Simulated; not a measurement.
# IrO2: response to strain

Aim: deform IrO2 (zz strain of +1 %) and compute stress, forces and field gradients with LAPW, PAW and all-electron datasets made for the crystal.

Method: DFT PBEsol, scalar-relativistic.

### 1 The starting structure

It takes space group P4_2/mnm (No. 136, tetragonal). The conventional cell has a = 4.499 Å, b = 4.499 Å, c = 3.146 Å, α = 90.00°, β = 90.00°, γ = 90.00°. Ir (site symmetry mmm) is surrounded by 6 O at 1.98 Å. O (site symmetry m2m) is surrounded by 3 Ir at 1.98 Å.

Structure file:

```
Ir O
1.0
     4.49900    0.00000    0.00000
     0.00000    4.49900    0.00000
     0.00000    0.00000    3.14600
Ir O
2 4
Direct
  0.00000 0.00000 0.00000
  0.50000 0.50000 0.50000
  0.31100 0.31100 0.00000
  0.18900 0.81100 0.50000
  0.68900 0.68900 0.00000
  0.81100 0.18900 0.50000
```

Atoms are numbered in the order of the input: Ir1, Ir2, O3, O4, O5, O6.

### 2 After the deformation

Space group P4_2/mnm before, P4_2/mnm after.

### 3 Full-potential LAPW

File input.yaml:

```yaml
crystal:
  lattice:
    - [4.499, 0.0, 0.0]
    - [0.0, 4.499, 0.0]
    - [0.0, 0.0, 3.17746]
  atoms:
    - { symbol: Ir, position: [0.0, 0.0, 0.0] }
    - { symbol: Ir, position: [0.5, 0.5, 0.5] }
    - { symbol: O, position: [0.311, 0.311, 0.0] }
    - { symbol: O, position: [0.189, 0.811, 0.5] }
    - { symbol: O, position: [0.689, 0.689, 0.0] }
    - { symbol: O, position: [0.811, 0.189, 0.5] }
kpoints:
  mp_grid: { grid: [8, 8, 11] }
  band_path:
    path:
      - [0.0, 0.0, 0.0]
      - [0.0, 0.5, 0.0]
      - [0.5, 0.5, 0.0]
      - [0.0, 0.0, 0.0]
      - [0.0, 0.0, 0.5]
      - [0.0, 0.5, 0.5]
      - [0.5, 0.5, 0.5]
      - [0.0, 0.0, 0.5]
      - [0.0, 0.5, 0.0]
    npoints: 5
scf:
  occupations: { method: fermi_dirac, width: 0.05 }
hamiltonian:
  xc: pbesol
  pseudopotentials: { kind: all_electron, lapw: { basis_error: 0.0005 } }
output:
  forces: true
  stress: true
  eigenvalues: true
```

Run with:

```console
dft run input.yaml --threads 2 --pin off --max-ram 8192MiB --backend cpu --events-out ev --progress --plain --runs-dir out
```

The log of the run (excerpt; [...] marks lines left out):

```text
LAPW: plane waves up to 11.390 Å⁻¹, error target 5.0e-4 eV per atom; small_component_spin mean_spin; O in spheres of 0.858 Å, 8 of its electrons in bands, Dirac shells []; Ir in spheres of 1.121 Å, 49 of its electrons in bands, Dirac shells []
[...]
Pseudopotentials: kind: all_electron
Pseudopotential: Ir, LAPW, valence charge 49, Koelling and Harmon's equation, gaussian nucleus
Pseudopotential: O, LAPW, valence charge 8, Koelling and Harmon's equation, gaussian nucleus
Functional definition: PBEsol
[...]
Crystal: 6 atoms, lattice volume = 64.315 Å³
Basis set: ecut = 494.2659951741343 eV, 1583 PW (Γ), exchange–correlation at level 2
Bands: 78, of which v1, the nominal top of the filled ones, is band 65 counted from 1 (64 counted from 0)
Symmetry: 16 space group operations
Space group: P42/mnm (ITA 136), of the structure as read, at distance tolerance 4.0e-5 Å
k-points: 90 of 704
[...]
SCF iter   1: F=—  HF=-977944.932286 eV  |F-HF|=—  |Δ(HF+E_count)|=         —  Δρ=1.14e-1  dr2=8.11e0  ethr=6.24e-3  ⟨swp⟩=2.0  Hψ=44302  notcnv=0
[...]
the basis was enlarged: its passes take 2.3 MiB over the memory plan, 2 of 2 planned eigensolver slots
[...]
SCF iter   9: F=-977941.687320 eV  HF=-977941.687320 eV  |F-HF|=4.19e-9  |Δ(HF+E_count)|=   1.08e-7  Δρ=3.13e-6  dr2=1.75e-9  ethr=1.15e-10  ⟨swp⟩=3.0  Hψ=21758  notcnv=0
[...]
NSCF: frozen V_eff on 41 k-points
SCF converged after 9 iterations
Free energy (F): -977941.687320 eV
[...]
E sigma→0 (E₀):  -977941.675607 eV
Entropy (-TS):   -0.023425 eV (-3.904 meV/atom)
Fermi energy:    17.009406 eV
[...]
--- Forces (eV/Å), atoms counted from 1 ---
  atom   1  Ir     0.00000000    -0.00000000     0.00000000
  atom   2  Ir     0.00000000     0.00000000     0.00000000
  atom   3  O     -0.26802334    -0.26802334     0.00000000
  atom   4  O      0.26802334    -0.26802334     0.00000000
  atom   5  O      0.26802334     0.26802334     0.00000000
  atom   6  O     -0.26802334     0.26802334     0.00000000
[...]
--- Stress (GPa, compression-positive) ---
       -5.610879       0.000000       0.000000
        0.000000      -5.610879       0.000000
        0.000000       0.000000      -5.228446
  P = ⅓ Tr σ = -5.4834 GPa (-54.834 kbar)
--- Band table (eV; the first three rows and the last of 90) ---
[...]
```

It took 2.9 min on 2 threads of Arm Neoverse V2, shared host; peak memory 1.7 GiB.

In short: pressure -5.48 GPa; no gap; largest force 0.379 eV/Å.

### 4 Frozen-core PAW

File input.yaml:

```yaml
crystal:
  lattice:
    - [4.499, 0.0, 0.0]
    - [0.0, 4.499, 0.0]
    - [0.0, 0.0, 3.17746]
  atoms:
    - { symbol: Ir, position: [0.0, 0.0, 0.0] }
    - { symbol: Ir, position: [0.5, 0.5, 0.5] }
    - { symbol: O, position: [0.311, 0.311, 0.0] }
    - { symbol: O, position: [0.189, 0.811, 0.5] }
    - { symbol: O, position: [0.689, 0.689, 0.0] }
    - { symbol: O, position: [0.811, 0.189, 0.5] }
kpoints:
  mp_grid: { grid: [8, 8, 11] }
scf:
  occupations: { method: fermi_dirac, width: 0.05 }
hamiltonian:
  xc: pbesol
  pseudopotentials: { kind: paw }
output:
  forces: true
  stress: true
  eigenvalues: true
  efg: { contact_densities: true }
  write_density: true
  write_potential: true
  elf: true
  volumetric_format: npy
```

Run with:

```console
dft run input.yaml --threads 2 --pin off --max-ram 8192MiB --backend cpu --events-out ev --progress --plain --runs-dir out
```

The log of the run:

```text
Ir: output.efg is read without spin–orbit coupling, which moves field gradients at and beside such atoms by some per cent and up to a factor of two; PAW files take it under magnetization.noncollinear and magnetization.spin_orbit
Engine: dft
Pseudopotentials: kind: paw
Pseudopotential: Ir, paw, valence charge 17, recommended cutoff 420 eV (normal)
Pseudopotential: O, paw, valence charge 6, recommended cutoff 420 eV (normal)
[... 1 set-up line as earlier in the session ...]
  exchange = pbesol_x
  correlation = pbesol_c
Crystal: 6 atoms, lattice volume = 64.315 Å³
Basis set: ecut = 420 eV, 1243 PW (Γ), exchange–correlation on 64×64×48 points (8 copies of the dense FFT grid, shifted against one another)
Bands: 35, of which v1, the nominal top of the filled ones, is band 29 counted from 1 (28 counted from 0)
[... 2 set-up lines as earlier in the session ...]
k-points: 90 of 704
Non-local potential: Ir, projectors of the file, l = 0: 3, l = 1: 2, l = 2: 2, l = 3: 1
Non-local potential: O, projectors of the file, l = 0: 2, l = 1: 2, l = 2: 1
PAW form: soft (Blöchl's): semilocal exchange-correlation on the pseudo side does not see the compensation charge
PAW frozen core: Ir, regenerated for the run's functional, and the local potential with it (the file was generated under x = pbe(κ = 0.804, μ = 0.2195149727645171), c = pbe(β = 0.06672455060314922))
PAW frozen core: O, regenerated for the run's functional, and the local potential with it (the file was generated under x = pbe(κ = 0.804, μ = 0.2195149727645171), c = pbe(β = 0.06672455060314922))
PAW one-centre angular grid: Ir, 590 points (default); XC on 64 Gauss nodes
PAW one-centre angular grid: O, 110 points (default); XC on 64 Gauss nodes
Initial density: superposition of atomic densities (neutral atoms: chi_scale 0, normalization atom), corrected by the library's trained network
Initial wavefunctions: pseudopotential atomic-orbital guess
Functional: x = pbesol(κ = 0.804, μ = 0.12345679012345678), c = pbesol(β = 0.046)
SCF iter   1: F=—  HF=-25836.536779 eV  |F-HF|=—  |Δ(HF+E_count)|=         —  Δρ=1.95e-2  dr2=1.90e-1  ethr=1.77e-3  ⟨swp⟩=5.9  Hψ=11908  notcnv=0  defer=11
preconditioner: auto → LDOS  [metal: Δε(μ)=0.016 eV  Ē_g=10.950 eV  σ=0.050 eV  W_gap=0.08  n_scr=18 (ndim 8)  ℏωp=30.0 eV  f_vac=0.033  D(μ)=2.88/eV (n_scr^D=30)  β→1.0]
SCF iter   2: F=—  HF=-25836.502183 eV  |F-HF|=—  |Δ(HF+E_count)|=   3.46e-2  Δρ=1.12e-2  dr2=2.93e-2  ethr=3.28e-4  ⟨swp⟩=2.0  Hψ=6165  notcnv=0  defer=68
SCF iter   3: F=—  HF=-25836.494258 eV  |F-HF|=—  |Δ(HF+E_count)|=   7.92e-3  Δρ=3.46e-3  dr2=6.22e-3  ethr=5.05e-5  ⟨swp⟩=2.0  Hψ=5438  notcnv=0  defer=68
SCF iter   4: F=—  HF=-25836.493147 eV  |F-HF|=—  |Δ(HF+E_count)|=   1.11e-3  Δρ=8.79e-4  dr2=4.12e-4  ethr=1.07e-5  ⟨swp⟩=2.4  Hψ=4925  notcnv=0  defer=68
SCF iter   5: F=—  HF=-25836.493044 eV  |F-HF|=—  |Δ(HF+E_count)|=   1.03e-4  Δρ=1.44e-4  dr2=8.32e-6  ethr=7.11e-7  ⟨swp⟩=2.0  Hψ=4564  notcnv=0  defer=68
SCF iter   6: F=—  HF=-25836.492948 eV  |F-HF|=—  |Δ(HF+E_count)|=   9.61e-5  Δρ=2.17e-5  dr2=1.20e-7  ethr=1.43e-8  ⟨swp⟩=2.2  Hψ=5001  notcnv=0  defer=68
SCF iter   7: F=-25836.492948 eV  HF=-25836.492948 eV  |F-HF|=1.27e-9  |Δ(HF+E_count)|=   9.43e-8  Δρ=4.12e-6  dr2=7.37e-9  ethr=1.72e-10  ⟨swp⟩=11.3  Hψ=20182  notcnv=0
SCF 1 converged in 7 iterations: F = -25836.492948 eV  dr2 = 7.37e-9
SCF converged after 7 iterations
Free energy (F): -25836.492948 eV
Harris-Foulkes:  -25836.492948 eV  (|F-HF|=1.27e-9)
Internal energy: -25836.469521 eV  (E = F + TS)
E sigma→0 (E₀):  -25836.481234 eV
Entropy (-TS):   -0.023427 eV (-3.905 meV/atom)
Fermi energy:    14.249762 eV
--- Per-component energies (eV) ---
  E_band       = -471.136692
  E_kinetic    = 1936.680228
  E_local      = -4469.867301  (includes V_loc(G=0)·N_el)
  E_nonlocal   = 346.297237
  E_hartree    = 1645.000073
  E_xc         = -817.540982
  E_vxc        = -964.417771  (∫ρ·V_xc dr)
  E_paw        = -18785.736922  (= ΣΔE_a)
  E_vpaw       = -609.835271  (= ΣTr[D̂ρ^β])
  E_aug_tail   = 0.010005  (compensation charges beyond the density's cutoff)
  E_ewald      = -5691.983581
  E_core_change = 0.671721  (= ΣΔE_core)
  E_smearing   = -0.023427  (= −TS)
  E_closure    = 0.000000  (closes the sum)
  Σ components = -25836.492948   (vs F -25836.492948, Δ=0.00e0)
--- Forces (eV/Å), atoms counted from 1 ---
  atom   1  Ir     0.00000000    -0.00000000     0.00000000
  atom   2  Ir     0.00000000     0.00000000     0.00000000
  atom   3  O     -0.26497423    -0.26497423     0.00000000
  atom   4  O      0.26497423    -0.26497423     0.00000000
  atom   5  O      0.26497423     0.26497423     0.00000000
  atom   6  O     -0.26497423     0.26497423     0.00000000
  max |Σ_I F_I| component: 5.55e-17 eV/Å
--- Stress (GPa, compression-positive) ---
       -5.673396       0.000000       0.000000
        0.000000      -5.673396       0.000000
        0.000000       0.000000      -5.348985
  P = ⅓ Tr σ = -5.5653 GPa (-55.653 kbar)
--- PAW observables at the nuclei: V_zz in 10²¹ V/m², potentials from the cell's mean, atoms counted from 1 ---
  atom   1  Ir V_zz =   -13.363256   η = 0.1334   by run symmetry: allowed
            electrostatic potential = -15782.854383 V   contact ρ = 11152013.974269 e/Å³
  atom   2  Ir V_zz =   -13.363256   η = 0.1334   by run symmetry: allowed
            electrostatic potential = -15782.854383 V   contact ρ = 11152013.974269 e/Å³
  atom   3  O  V_zz =    -9.694376   η = 0.1562   by run symmetry: allowed
            electrostatic potential = -628.944883 V   contact ρ = 2143.208812 e/Å³
  atom   4  O  V_zz =    -9.694376   η = 0.1562   by run symmetry: allowed
            electrostatic potential = -628.944883 V   contact ρ = 2143.208812 e/Å³
  atom   5  O  V_zz =    -9.694376   η = 0.1562   by run symmetry: allowed
            electrostatic potential = -628.944883 V   contact ρ = 2143.208812 e/Å³
  atom   6  O  V_zz =    -9.694376   η = 0.1562   by run symmetry: allowed
            electrostatic potential = -628.944883 V   contact ρ = 2143.208812 e/Å³
--- Band table (eV; the first three rows and the last of 90) ---
  k-point 0: bands = ["-79.1494", "-79.1478", "-36.0983", "-36.0983", "-36.0357", "-36.0197", "-35.8336", "-35.8336", "-6.9449", "-5.7368", "-4.5676", "-4.5676", "4.3657", "4.6132", "6.1501", "6.1501", "6.3726", "9.0075", "9.3323", "9.3323", "10.5720", "11.3083", "11.3083", "11.6900", "11.8051", "11.8051", "11.8526", "12.0036", "12.1340", "14.9558", "15.4845", "18.2697", "18.5012", "18.5012", "19.8707"]
  k-point 1: bands = ["-79.1491", "-79.1476", "-36.0977", "-36.0977", "-36.0439", "-36.0286", "-35.8325", "-35.8325", "-6.8626", "-5.6888", "-4.6167", "-4.6167", "4.4779", "4.6971", "6.2203", "6.2203", "6.4580", "8.6780", "9.3969", "9.3969", "10.0512", "10.7622", "10.7622", "11.8381", "11.9196", "12.0310", "12.2184", "12.3671", "12.3671", "15.1565", "15.3973", "18.2508", "18.2508", "18.4841", "19.7202"]
  k-point 2: bands = ["-79.1485", "-79.1472", "-36.0959", "-36.0959", "-36.0659", "-36.0526", "-35.8295", "-35.8295", "-6.6310", "-5.5654", "-4.7456", "-4.7456", "4.8023", "4.9308", "6.4134", "6.4134", "6.7119", "7.9493", "9.1603", "9.5306", "9.5306", "10.1278", "10.1278", "11.3890", "12.1020", "12.3066", "12.4368", "13.0795", "13.0795", "15.1470", "15.6533", "17.7090", "17.7090", "18.6479", "19.7292"]
  k-point 89: bands = ["-79.1461", "-79.1461", "-36.1327", "-36.1327", "-36.0906", "-36.0906", "-35.8203", "-35.8203", "-5.3568", "-5.3568", "-5.2444", "-5.2444", "5.8930", "5.8930", "6.3362", "6.3362", "6.8117", "6.8117", "8.6310", "8.6310", "9.9448", "9.9448", "10.8891", "10.8891", "12.3770", "12.3770", "13.0019", "13.0019", "13.7936", "13.7936", "16.4681", "16.4681", "17.3448", "17.3448", "23.2757"]
```

It took 6.4 s on 2 threads of Arm Neoverse V2, shared host; peak memory 0.47 GiB.

This run gives: pressure -5.57 GPa; no gap; largest force 0.375 eV/Å; Vzz Ir1 -13.36 (η = 0.13), O3 -9.69 (η = 0.16) (10²¹ V/m²).

Density in a lattice plane of the grid's cell (edges 4.50 and 4.50 Å, at 0.000 of the third edge), which holds Ir and O.

Values in e/Å³, 12 rows by 12 columns:
```
8.20 6.33 1.96 0.40 0.11 0.05 0.07 0.17 0.32 0.54 1.57 5.29
2.85 1.96 0.69 0.22 0.08 0.08 0.21 0.72 1.50 1.40 0.96 1.57
0.51 0.40 0.22 0.11 0.07 0.12 0.50 2.56 5.77 4.48 1.40 0.54
0.15 0.11 0.08 0.07 0.08 0.15 0.61 3.13 6.80 5.77 1.50 0.32
0.06 0.05 0.08 0.12 0.15 0.19 0.41 1.41 3.13 2.56 0.72 0.17
0.04 0.07 0.21 0.50 0.61 0.41 0.30 0.41 0.61 0.50 0.21 0.07
0.06 0.17 0.72 2.56 3.13 1.41 0.41 0.19 0.15 0.12 0.08 0.05
0.15 0.32 1.50 5.77 6.80 3.13 0.61 0.15 0.08 0.07 0.08 0.11
0.51 0.54 1.40 4.48 5.77 2.56 0.50 0.12 0.07 0.11 0.22 0.40
2.85 1.57 0.96 1.40 1.50 0.72 0.21 0.08 0.08 0.22 0.69 1.96
8.20 5.29 1.57 0.54 0.32 0.17 0.07 0.05 0.11 0.40 1.96 6.33
8.90 8.20 2.85 0.51 0.15 0.06 0.04 0.06 0.15 0.51 2.85 8.20
```
Columns run along the first of these edges and rows up along the second, over one cell in 12 and 12 even steps from the bottom left corner. Atoms in the plane (fractional): Ir at (0.00, 0.00), O at (0.31, 0.31), O at (0.69, 0.69).

ELF in the same plane.

Ten even steps from '0' (0.02) to '9' (0.84):
```
568876421000001222235676
888875421000135555322467
888754310001468998752246
566543100002689999986324
344321000013799876898522
222110000013799643699742
110000000002588755799842
000000000001368888999741
000012332100136789998520
000246776421012467764200
002589998763100123321000
014799988886310000000000
124899755788520000000001
224799634699731000001122
322589867899731000012344
542368999998620000134566
864225789986410001345788
876422355553100012457888
567653222210000012467886
357875321000000012357875
```
Columns run along the first of these edges and rows up along the second, over one cell in 24 and 20 even steps from the bottom left corner. Atoms in the plane (fractional): Ir at (0.00, 0.00), O at (0.31, 0.31), O at (0.69, 0.69).

Both are smooth fields of the valence electrons: close to the nuclei they are not physical.

The highest ELF values outside the cores: 0.85 beside O, off the lines to its neighbours, 0.6 Å from O; 0.83 in the shell around O, 0.6 Å from O; 0.83 on the O–Ir line, 0.6 Å from O.

[end of part 1 of 2]
